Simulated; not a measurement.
K2TiF6 (started from an entry of an open crystallographic database) was relaxed with 4 functionals in a PAW code, cell and atoms free, the symmetry of the start kept (meshes: PBE 6×6×6, r2SCAN 6×6×6, PBEsol 6×6×6, LDA 6×6×6). No spin polarisation and no zero-point or thermal motion.

The PBEsol result:
```
K Ti F
1.0
     5.71016    0.00000    0.00000
    -2.85508    4.94514    0.00000
     0.00000    0.00000    4.64260
K Ti F
2 1 6
Cartesian
  0.0000 3.2968 3.2483
  2.8551 1.6484 1.3943
  0.0000 0.0000 0.0000
  -1.5095 4.1682 1.0450
  0.0000 1.5538 1.0450
  1.5095 4.1682 1.0450
  4.3645 0.7769 3.5976
  1.3456 0.7769 3.5976
  2.8551 3.3913 3.5976
```

The symmetry is P-3m1 (No. 164, trigonal); conventional cell a = 5.710 Å, c = 4.643 Å, 14.57 Å³ an atom. Around K lie 12 F at 2.81–3.00 Å; around Ti lie 6 F at 1.87 Å; around F lie 1 Ti at 1.87 Å and 4 K at 2.81–3.00 Å.

(1) Order the functionals by the relaxed volume, smallest first.
A. PBE
B. LDA
C. PBEsol
D. r2SCAN

(2) What lattice does r2SCAN give?

(3) What lattice does PBE give?

(4) Held at the r2SCAN cell, what mean stress does LDA find, and does its sign point to its own minimum?

Answers

(1) B (13.15 Å³/atom), D (14.39 Å³/atom), C (14.57 Å³/atom), A (15.66 Å³/atom).

(2) a = 5.700 Å, c = 4.604 Å; the volume differs by -1.2 % from PBEsol's. Around K lie 12 F at 2.79–2.98 Å; around Ti lie 6 F at 1.87 Å; around F lie 1 Ti at 1.87 Å and 4 K at 2.79–2.98 Å.

(3) a = 5.836 Å, c = 4.777 Å; the volume differs by +7.5 % from PBEsol's. Around K lie 12 F at 2.90–3.09 Å; around Ti lie 6 F at 1.89 Å; around F lie 1 Ti at 1.89 Å and 4 K at 2.90–3.09 Å.

(4) Yes. LDA -4.06 GPa, and its relaxed volume is -8.7 % from r2SCAN's. Compression counts positive, so a positive stress asks for a larger cell.

Wall time of the runs with 9 atoms in the input: LDA single point, 2.6 s; PBE band structure, 4.7 s; PBEsol relaxation, 20 s; LDA relaxation, 25 s; PBE relaxation, 32 s; r2SCAN relaxation, 35 s. They ran on 4 threads of Intel Xeon 6975P-C (Granite Rapids). Launch command: `dft run input.yaml --threads 4 --pin off --max-ram 7372MiB --backend cpu --events-out ev --progress --plain --runs-dir out`. This isn't a like-for-like benchmark. The hosts were shared with other jobs. The program was a development build.
